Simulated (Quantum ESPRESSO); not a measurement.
Crystal: La3InN.

```
La In N
1.0
     5.12750    0.00000    0.00000
     0.00000    5.12750    0.00000
     0.00000    0.00000    5.12750
La In N
3 1 1
Direct
  0.50000 0.00000 0.50000
  0.00000 0.50000 0.50000
  0.50000 0.50000 0.00000
  0.00000 0.00000 0.00000
  0.50000 0.50000 0.50000
```

| Item | Value |
| --- | --- |
| Program | Quantum ESPRESSO 7.5 |
| Task | single point |
| Functional | PBE |
| Potentials or basis | SSSP 1.3 efficiency PBE |
| Cutoff | 816 eV |
| Density cutoff | 6531 eV |
| k mesh | 5 × 5 × 5 |
| Occupations | fermi-dirac, width 0.05 eV |
| Spin | no spin polarisation |

On this cell: pressure 0.8 GPa; largest force zero by symmetry; band gap on the k mesh none (metal or under the smearing width).

The same run follows on a disturbed copy (atoms moved at random, drawn with an rms of 0.05 Å):

```
La In N
1.0
     5.12750    0.00000    0.00000
     0.00000    5.12750    0.00000
     0.00000    0.00000    5.12750
La In N
3 1 1
Direct
  0.50140 0.99756 0.49944
  0.00307 0.49908 0.49588
  0.49983 0.50168 0.00382
  0.00469 0.00669 0.00393
  0.50152 0.49729 0.49825
```

Problem. What does the disturbed cell give?

Solution. The energy (extrapolated to zero smearing) moves by +1.6 meV/atom; pressure 0.8 GPa; largest force 0.215 eV/Å; band gap on the k mesh none (metal or under the smearing width).

Forces on the atoms (eV/Å):
```
La   0.041  0.090  0.079
La  -0.070 -0.006  0.136
La   0.066 -0.048 -0.199
In  -0.044 -0.092 -0.064
N    0.007  0.055  0.047
```

Of two timed runs behind this (PBE single point; inputs of 5 atoms), the shorter took 5.8 min of wall time and the longer 16 min, on one thread of Arm Neoverse V1. Launch command: `OMP_NUM_THREADS=1 pw.x -in pw.in > pw.out`. The hosts were shared with other jobs, which can slow a run.
